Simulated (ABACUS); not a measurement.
Something may be wrong with this ABACUS 3.10.1 calculation of Nb3Au.

File INPUT:

```
INPUT_PARAMETERS
suffix              Nb3Au
calculation         scf
basis_type          lcao
pseudo_dir          ./
orbital_dir         ./
symmetry            1
dft_functional      pbe
ecutwfc             100
pseudo_rcut         7
nspin               1
nbands              70
ks_solver           genelpa
smearing_method     fd
smearing_sigma      0.00367493
scf_thr             1e-07
scf_nmax            80
mixing_type         broyden
mixing_beta         0.7
cal_force           1
cal_stress          1
out_mul             1
ecutrho             200
```

The input STRU:

```
ATOMIC_SPECIES
Au 196.9666 Au.upf
Nb 92.9064 Nb.upf

NUMERICAL_ORBITAL
Au_confined-atom_7au_3s2p2d1f.orb
Nb_confined-atom_7au_3s2p2d1f.orb

LATTICE_CONSTANT
1.8897261246

LATTICE_VECTORS
5.2150000000 0.0000000000 0.0000000000
0.0000000000 5.2150000000 0.0000000000
0.0000000000 0.0000000000 4.9021000000

ATOMIC_POSITIONS
Direct

Au
0.0
2
0.5000000000 0.5000000000 0.5000000000 1 1 1
0.0000000000 0.0000000000 0.0000000000 1 1 1

Nb
0.0
6
0.0000000000 0.5000000000 0.2500000000 1 1 1
0.0000000000 0.5000000000 0.7500000000 1 1 1
0.5000000000 0.2500000000 0.0000000000 1 1 1
0.7500000000 0.0000000000 0.5000000000 1 1 1
0.5000000000 0.7500000000 0.0000000000 1 1 1
0.2500000000 0.0000000000 0.5000000000 1 1 1
```

Contents of KPT:

```
K_POINTS
0
Gamma
4 4 4 0 0 0
```

Potentials or basis: PseudoDojo NC SR 0.4.1 PBE standard, DZP LCAO (the cutoffs set its grid).

Run with:

```bash
$ OMP_NUM_THREADS=4 abacus > log
```

running log:

```text
ABACUS v3.10.1

               Atomic-orbital Based Ab-initio Computation at UStc

 !!!!!!!!!!!!!!!!!!!!!!!!!!!!!!!!!!!!!!!!!!!!!!!!!!!!!!!!!
                         NOTICE
 !!!!!!!!!!!!!!!!!!!!!!!!!!!!!!!!!!!!!!!!!!!!!!!!!!!!!!!!!

 ecutrho/ecutwfc must >= 4
 CHECK IN FILE : OUT.Nb3Au/warning.log

 !!!!!!!!!!!!!!!!!!!!!!!!!!!!!!!!!!!!!!!!!!!!!!!!!!!!!!!!!
                         NOTICE
 !!!!!!!!!!!!!!!!!!!!!!!!!!!!!!!!!!!!!!!!!!!!!!!!!!!!!!!!!
```

How did it end, and where is the flaw?

The program refused the input. The input holds a flaw that was put in on purpose: density cutoff under four times the wave cutoff (ecutrho = 200).

Timing: the PBE single point behind this (8 atoms in its input) lasted 0.17 s of wall time on 4 threads of Intel Xeon 6975P-C (Granite Rapids). The host was shared, so the time is rough.
